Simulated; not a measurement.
# TiCo3 (Pm-3m): settings compared, part 2 of 2

Earlier steps stand in the parts before.

## 8. Single point, r2SCAN, collinear spin, ferromagnetic start, 12.07 Å³/atom (volume scaled by 1.06)

File input.yaml:

```yaml
crystal:
  lattice:
    - [3.6410373889, 0.0, 0.0]
    - [0.0, 3.6410373889, 0.0]
    - [0.0, 0.0, 3.6410373889]
  atoms:
    - { symbol: Co, position: [0.5, 0.5, 0.0], spin: 2.0 }
    - { symbol: Co, position: [0.5, 0.0, 0.5], spin: 2.0 }
    - { symbol: Co, position: [0.0, 0.5, 0.5], spin: 2.0 }
    - { symbol: Ti, position: [0.0, 0.0, 0.0], spin: 1.0 }
hamiltonian:
  xc: r2scan
  pseudopotentials: { kind: paw }
magnetization:
  spin_polarized: true
kpoints:
  mp_grid: { grid: [8, 8, 8] }
scf:
  occupations: { method: fermi_dirac, width: 0.05 }
output:
  forces: true
  stress: true
  eigenvalues: true
```

Run with:

```console
> dft run input.yaml --threads 2 --pin off --max-ram 5632MiB --backend cpu --events-out ev --progress --plain --runs-dir out
```

Run time: 3.2 min. Hardware: 2 threads of Intel Xeon at 2.50GHz (Skylake/Cascade Lake), shared host; peak memory 0.61 GiB.

Results (log left out):

```
Free energy            : -17899.6549 eV
Pressure               : -7.9 GPa
Band gap on the k mesh : none (metal or under the smearing width)
Net moment             : 2.89 μB per cell
Absolute moment        : 5.53 μB per cell
Site moments           : Co +1.38; Ti -0.71 μB
```

Caveat: the magnetic or orbital state may not be the lowest; the PAW data sets come from PBE, with cores solved anew for the run's functional, which leaves a small shift of forces and pressure; the starting moments weren't kept.

## 9. Equation of state, r2SCAN, collinear spin, ferromagnetic start

Potentials or basis: built-in PAW.

No new run: the results of the series are fitted here.

Results:

| Property | Result |
| --- | --- |
| Equilibrium volume | 11.55 Å³/atom |
| Bulk modulus | 201 GPa |
| Pressure derivative of the bulk modulus | 4.6 |

Energy against volume, from the lowest point:
```tsv
volume (Å³/atom)	energy (meV/atom)
10.701	45.22
10.929	23.26
11.157	8.90
11.384	1.39
11.612	0.00
11.840	4.10
12.067	13.04
```

Caveat: the magnetic or orbital state may not be the lowest; the PAW data sets were made with another functional, which shifts forces and pressure a little.

## 10. Phonons, PBE, collinear spin, ferromagnetic start

File input.yaml:

```yaml
crystal:
  lattice:
    - [3.571, 0.0, 0.0]
    - [0.0, 3.571, 0.0]
    - [0.0, 0.0, 3.571]
  atoms:
    - { symbol: Co, position: [0.5, 0.5, 0.0], spin: 2.0 }
    - { symbol: Co, position: [0.5, 0.0, 0.5], spin: 2.0 }
    - { symbol: Co, position: [0.0, 0.5, 0.5], spin: 2.0 }
    - { symbol: Ti, position: [0.0, 0.0, 0.0], spin: 1.0 }
hamiltonian:
  xc: pbe
  pseudopotentials: { kind: paw }
magnetization:
  spin_polarized: true
kpoints:
  mp_grid: { grid: [6, 6, 6] }
scf:
  occupations: { method: fermi_dirac, width: 0.05 }
phonons:
  method: dfpt
```

Potentials or basis: built-in PAW.

Run with:

```console
> dft run input.yaml --threads 2 --pin off --max-ram 5632MiB --backend cpu --events-out ev --progress --plain --runs-dir out
```

What it wrote:

```text
Warning: RAYON_NUM_THREADS=2 ignored (pool sized by the plan → 2); use --threads N
zone centre: on kpoints.mp_grid the ground state, and the responses unless they are solved on pairs of k-points, stand on 64 of the mesh's 216 k-points, reduced under 8 symmetry operations, with k and −k counted as one. Each operation leaves every solved displacement unchanged or reverses it
Engine: dft, x86_64-unknown-linux-gnu
Pseudopotentials: kind: paw
Pseudopotential: Co, paw, valence charge 17, recommended cutoff 420 eV (normal), Co.paw
Pseudopotential: Ti, paw, valence charge 12, recommended cutoff 420 eV (normal), Ti.paw
Functional definition: PBE
  parameter kappa = 0.804
  parameter beta = 0.06672455060314922
  exchange = pbe_x(kappa = kappa, mu = beta*pi^2/3)
  correlation = pbe_c(beta = beta)
Crystal: 4 atoms, lattice volume = 45.538 Å³
Basis set: ecut = 420 eV, 895 PW (Γ), exchange–correlation on 48×48×48 points (8 copies of the dense FFT grid, shifted against one another)
Bands: 42, of which v1, the nominal top of the filled ones, is band 32 counted from 1 (31 counted from 0)
Symmetry: 48 space group operations
Space group: Pm-3m (ITA 221), of the structure as read, at distance tolerance 3.6e-5 Å
Magnetic group: BNS 221.92 (UNI 1594), of the structure as read, at distance tolerance 3.6e-5 Å
k-points: 20 of 216
Non-local potential: Co, projectors of the file, l = 0: 3, l = 1: 2, l = 2: 3, l = 3: 1
Non-local potential: Ti, projectors of the file, l = 0: 3, l = 1: 2, l = 2: 3, l = 3: 1
PAW form: soft (Blöchl's): semilocal exchange-correlation on the pseudo side does not see the compensation charge
PAW one-centre angular grid: Co, 590 points (default); XC on 64 Gauss nodes
PAW one-centre angular grid: Ti, 590 points (default); XC on 64 Gauss nodes
Initial density: superposition of atomic densities (chi_scale 0.1, normalization cell)
Starting moments: Σ|m| = 7 μB on 4 of 4 sites
Initial wavefunctions: pseudopotential atomic-orbital guess
Functional: x = pbe(κ = 0.804, μ = 0.2195149727645171), c = pbe(β = 0.06672455060314922)
SCF 1 converged in 12 iterations: F = -17879.178540 eV  dr2 = 1.52e-8
WARN: a single point of the input's cell can leave the moments in the input for a lower state (scf.lower_state_search): this run first made a single point of its cell. This run's own SCFs start from that state's density, with starting moments (1.07, 1.07, 1.07, -0.35 Bohr magnetons, atom by atom). The single point did not stay on the moments in the input, or on the state to which they lead. To start from the moments in the input alone, type scf.lower_state_search: off (moments taken from a structure then have to be typed, crystal.atoms[].spin). Where the structure was relaxed on those moments, relax it in this state first. Of the state that the single point found these notices stand: seeded_moment_not_kept.
Bands: 40, of which v1, the nominal top of the filled ones, is band 32 counted from 1 (31 counted from 0)
k-points: 64 of 216 (irreducible under 8 space group operations)
Initial density: read from a saved state, or passed on in memory by an earlier SCF of this step, an earlier step, the calling program or the single point that the run made first
Stability of the state it starts from, as read at its close in the collinear treatment: not read negative (Ritz values of 1 − χ₀K, real part plus size of imaginary part, from 0.80 to 0.91, by its mixing steps under the symmetry group of the SCF that read it); its run was given moments
Starting moments: Σ|m| = 3.56 μB on 4 of 4 sites; this step starts from the density that it was given
iter 1 solved again at ethr=8.29e-9 eV; its pass at ethr=3.10e-3 eV (dr2=5.22e-6 eV) is discarded
SCF iter   1: F=—  HF=-17879.178540 eV  |F-HF|=—  |Δ(HF+E_count)|=         —  Δρ=3.03e-6 (↑2.07e-6 ↓3.03e-6)  dr2=1.47e-8  dr2_m=1.06e-10  M=2.640 μB ∫|m|=3.798 μB  β_m=0.30  ethr=8.29e-9  ⟨swp⟩=4.0  Hψ=33146  notcnv=0
preconditioner: auto → Kerker (q_TF=auto, 2.880 Å⁻¹)  [metal: Δε(μ)=0.002 eV  Ē_g=9.829 eV  σ=0.050 eV  W_gap=0.01  n_scr=18 (ndim 8)  ℏωp=33.5 eV  f_vac=0.000  D(μ)=4.37/eV (n_scr^D=56)]
spin=Collinear: Kerker preconditioning applied to the charge; magnetization (m = ρ↑ − ρ↓) channel mixes plain (no charge-response kernel on spin).
SCF iter   2: F=—  HF=-17879.178540 eV  |F-HF|=—  |Δ(HF+E_count)|=   3.46e-9  Δρ=1.73e-6 (↑1.73e-6 ↓1.29e-6)  dr2=2.27e-9  dr2_m=3.29e-11  M=2.640 μB ∫|m|=3.798 μB  β_m=0.26  ethr=2.33e-11  ⟨swp⟩=2.2  Hψ=7710  notcnv=0
SCF iter   3: F=—  HF=-17879.178540 eV  |F-HF|=—  |Δ(HF+E_count)|=  2.11e-10  Δρ=4.37e-7 (↑4.37e-7 ↓3.73e-7)  dr2=3.64e-10  dr2_m=1.61e-11  M=2.640 μB ∫|m|=3.798 μB  β_m=0.40  ethr=3.60e-12  ⟨swp⟩=2.4  Hψ=6626  notcnv=0
SCF iter   4: F=—  HF=-17879.178540 eV  |F-HF|=—  |Δ(HF+E_count)|=  3.27e-11  Δρ=3.86e-7 (↑3.86e-7 ↓2.38e-7)  dr2=1.14e-10  dr2_m=3.65e-12  M=2.640 μB ∫|m|=3.798 μB  β_m=0.57  ethr=1.00e-12  ⟨swp⟩=1.0  Hψ=5123  notcnv=0
SCF iter   5: F=-17879.178540 eV  HF=-17879.178540 eV  |F-HF|=3.64e-12  |Δ(HF+E_count)|=  1.09e-11  Δρ=7.99e-8 (↑5.03e-8 ↓7.99e-8)  dr2=5.58e-12  dr2_m=2.47e-13  M=2.640 μB ∫|m|=3.798 μB  ethr=1.00e-12  ⟨swp⟩=4.3  Hψ=21468  notcnv=0
SCF 2 converged in 5 iterations: F = -17879.178540 eV  dr2 = 5.58e-12
DFPT response loops at Γ: preconditioner auto → Kerker (q_TF=auto, 2.880 Å⁻¹) (partly filled bands, converged f_vac=0.000); β = 1.00, the filter's whole step (`scf.mixing.beta` (0.30) is not read by the response loops under this deck's `scf.mixing.preconditioner`; to damp them name `kerker` or `kerker_dos`, under which they read `scf.mixing.beta`, and type it under 1.00, their step now; both keys bind the ground state too); Broyden in place of MSR1
SCF converged after 5 iterations
Magnetization: 2.6400 μB (32.8200 up, 30.1800 down)
Absolute magnetization: 3.7983 μB (∫|ρ↑−ρ↓|, with the PAW one-centre terms)
Spin contamination: 0.1384 ħ² per cell (⟨S²⟩ above its minimum at these occupations)
Per-site moments (μB) at R_I (Å): [(1.067879950149336, 1.0415948051920791), (1.0678799501493361, 1.0415948051920791), (1.0678799501493363, 1.0415948051920791), (-0.34571091522990066, 1.0415948051920791)]
Free energy (F): -17879.178540 eV
Harris-Foulkes:  -17879.178540 eV  (|F-HF|=3.64e-12)
Internal energy: -17879.142854 eV  (E = F + TS)
E sigma→0 (E₀):  -17879.160697 eV
Entropy (-TS):   -0.035686 eV (-8.922 meV/atom)
Fermi energy:    18.440493 eV
--- Per-component energies (eV) ---
  E_band       = -830.662833
  E_kinetic    = 1644.843305
  E_local      = -9462.229606  (includes V_loc(G=0)·N_el)
  E_nonlocal   = 1366.966499
  E_hartree    = 4000.908932
  E_xc         = -578.245488
  E_vxc        = -742.587072  (∫ρ·V_xc dr)
  E_paw        = -5593.825233  (= ΣΔE_a)
  E_vpaw       = -1639.474308  (= ΣTr[D̂ρ^β])
  E_aug_tail   = 0.000338  (compensation charges beyond the density's cutoff)
  E_ewald      = -9257.561599
  E_smearing   = -0.035686  (= −TS)
  E_closure    = -0.000000  (closes the sum)
  Σ components = -17879.178540   (vs F -17879.178540, Δ=0.00e0)
--- Band table (eV; the first three rows and the last of 128) ---
  k-point 0 ↑: bands = ["-76.9965", "-76.9512", "-76.9512", "-40.3820", "-40.3820", "-40.3820", "-40.1781", "-40.1781", "-40.1781", "-40.1579", "-40.1579", "-40.1579", "-37.8590", "-14.1351", "-14.1351", "-14.1351", "10.2375", "13.7385", "13.7385", "13.9760", "14.5418", "14.5418", "14.5418", "16.6978", "16.6978", "16.6978", "17.5627", "17.5627", "18.1057", "18.4424", "18.4424", "18.4424", "20.6825", "20.6825", "21.5839", "21.5839", "21.5839", "21.8593", "21.8593", "21.8593"]
  k-point 1 ↑: bands = ["-76.9938", "-76.9538", "-76.9511", "-40.3766", "-40.3766", "-40.3730", "-40.1803", "-40.1803", "-40.1786", "-40.1708", "-40.1610", "-40.1610", "-37.8550", "-14.1523", "-14.1359", "-14.1359", "10.6090", "13.8647", "13.9644", "14.1273", "14.6626", "14.6942", "14.6942", "16.5580", "16.7887", "16.7887", "17.4225", "17.5798", "17.9360", "17.9360", "17.9676", "18.4427", "19.5966", "20.5351", "20.6524", "20.6524", "21.3662", "21.8336", "23.3088", "23.3088"]
  k-point 2 ↑: bands = ["-76.9868", "-76.9606", "-76.9511", "-40.3649", "-40.3649", "-40.3503", "-40.2009", "-40.1877", "-40.1877", "-40.1797", "-40.1652", "-40.1652", "-37.8469", "-14.1865", "-14.1375", "-14.1375", "11.6447", "13.9032", "14.5218", "14.5278", "14.9838", "15.1455", "15.1455", "16.1981", "16.7539", "16.7539", "17.0663", "17.2087", "17.2087", "17.4802", "17.6876", "17.7089", "18.4434", "19.8785", "19.8785", "20.2368", "21.0885", "21.7843", "25.3264", "25.3264"]
  k-point 63 ↓: bands = ["-75.6810", "-75.6810", "-75.6810", "-39.1225", "-39.0887", "-39.0887", "-39.0887", "-38.9174", "-38.9174", "-38.9174", "-38.8726", "-38.8726", "-38.1851", "-14.5157", "-14.5157", "-14.5157", "14.1324", "14.1324", "14.1324", "14.9441", "17.2579", "17.2579", "17.2579", "17.5491", "17.5491", "17.5491", "17.6389", "17.6389", "18.1971", "18.9981", "18.9981", "18.9981", "19.4474", "19.4474", "19.4474", "20.8004", "20.8004", "20.8004", "21.4499", "21.4499"]
--- Phonons (Γ-DFPT): 3 representative perturbations + reference, on 64 of 216 k-points (Σ response iterations 9) ---
  k mesh reduced under 8 symmetry operations, with k and −k counted as one. Each operation leaves every solved displacement unchanged or reverses it
  ASR residual: 1.063e-4 → 0.000e0 eV/Å²; symmetrization residual: 7.962e-6 eV/Å²
  ASR residual per site (eV/Å²): 1.06e-4 1.06e-4 1.06e-4 7.81e-5
  Γ frequencies (cm⁻¹): 0.00 0.00 0.00 194.20 194.20 194.20 215.18 215.18 215.18 298.84 298.84 298.84
  non-analytic LO–TO correction: not included (Born effective charges unavailable; polar crystals: no LO–TO splitting at Γ)
```

second_order_force_constants.tsv:

```text
# format = dft-second-order-force-constants/2
# a1_ang = 3.571e0 0e0 0e0
# a2_ang = 0e0 3.571e0 0e0
[... 77 lines left out ...]
1	0	0	0	0	0	-6.404888482645769e-1	1.2233507006747722e-30	1.8078062411314853e-31	4.019287398606535e-30	-3.8181980378159803e0	0e0	8.217301096052206e-32	0e0	-3.8181980378159794e0
1	1	0	0	0	1	9.394503139421364e0	-3.4225059065057435e-30	-1.3147681753683532e-31	-3.4225059065057435e-30	7.18067220697203e0	-0e0	-1.3147681753683527e-31	-0e0	9.394503139421365e0
[... 8 lines left out ...]
3	2	0	0	0	2	4.5572386865993053e-1	-1.0138095227254408e-30	-1.8078062411314853e-31	1.375370770951738e-30	-4.935816253340809e0	0e0	4.930380657631324e-32	0e0	-4.935816253340809e0
3	3	0	0	0	3	9.415908638021685e0	-8.997944700177164e-31	2.1895288505075267e-47	-8.997944700177164e-31	9.415908638021687e0	-0e0	-5.473822126268817e-48	-0e0	9.415908638021687e0
```

Run time: 5.2 min. Hardware: 2 threads of Intel Xeon at 2.50GHz (Skylake/Cascade Lake), shared host; peak memory 0.99 GiB.

What came out:

```
Free energy                   : -17879.1785 eV
Band gap on the k mesh        : none (metal or under the smearing width)
Net moment                    : 2.64 μB per cell
Absolute moment               : 3.80 μB per cell
Site moments                  : Co +1.07; Ti -0.35 μB
Highest phonon frequency at Γ : 299 cm⁻¹
```

Levels at points of the mesh, in eV from the Fermi level:
Spin up:
```tsv
k point	band 30	band 31	band 32	band 33	band 34	band 35	band 36	band 37
(0.00, 0.00, 0.00)	0.00	0.00	0.00	2.24	2.24	3.14	3.14	3.14
(0.00, 0.00, -0.50)	-1.15	-1.15	-0.74	0.00	1.09	1.09	1.65	2.50
(0.00, -0.50, 0.00)	-1.15	-1.15	-0.74	0.00	1.09	1.09	1.65	2.50
(0.00, -0.50, -0.50)	-1.58	-1.44	-1.01	-0.92	1.59	1.59	1.62	1.62
(-0.50, 0.00, 0.00)	-1.15	-1.15	-0.74	0.00	1.09	1.09	1.65	2.50
(-0.50, 0.00, -0.50)	-1.58	-1.44	-1.01	-0.92	1.59	1.59	1.62	1.62
(-0.50, -0.50, 0.00)	-1.58	-1.44	-1.01	-0.92	1.59	1.59	1.62	1.62
(-0.50, -0.50, -0.50)	-0.24	-0.24	-0.24	0.68	0.68	0.68	1.81	1.81
```
Spin down:
```
              k point  band 28  band 29  band 30  band 31  band 32  band 33  band 34  band 35
   (0.00, 0.00, 0.00)     0.42     1.05     1.18     1.18     1.18     2.68     2.68     3.11
  (0.00, 0.00, -0.50)    -0.34    -0.25    -0.25     0.00     0.61     1.14     1.14     1.18
  (0.00, -0.50, 0.00)    -0.34    -0.25    -0.25     0.00     0.61     1.14     1.14     1.18
 (0.00, -0.50, -0.50)    -1.31    -0.37    -0.33    -0.33    -0.12     0.09     1.65     1.65
  (-0.50, 0.00, 0.00)    -0.34    -0.25    -0.25     0.00     0.61     1.14     1.14     1.18
 (-0.50, 0.00, -0.50)    -1.31    -0.37    -0.33    -0.33    -0.12     0.09     1.65     1.65
 (-0.50, -0.50, 0.00)    -1.31    -0.37    -0.33    -0.33    -0.12     0.09     1.65     1.65
(-0.50, -0.50, -0.50)    -0.80    -0.24     0.56     0.56     0.56     1.01     1.01     1.01
```

Phonon frequencies in cm⁻¹ (negative: imaginary):
```tsv
q point	frequencies
(0.000, 0.000, 0.000)	0 0 0 194 194 194 215 215 215 299 299 299
```
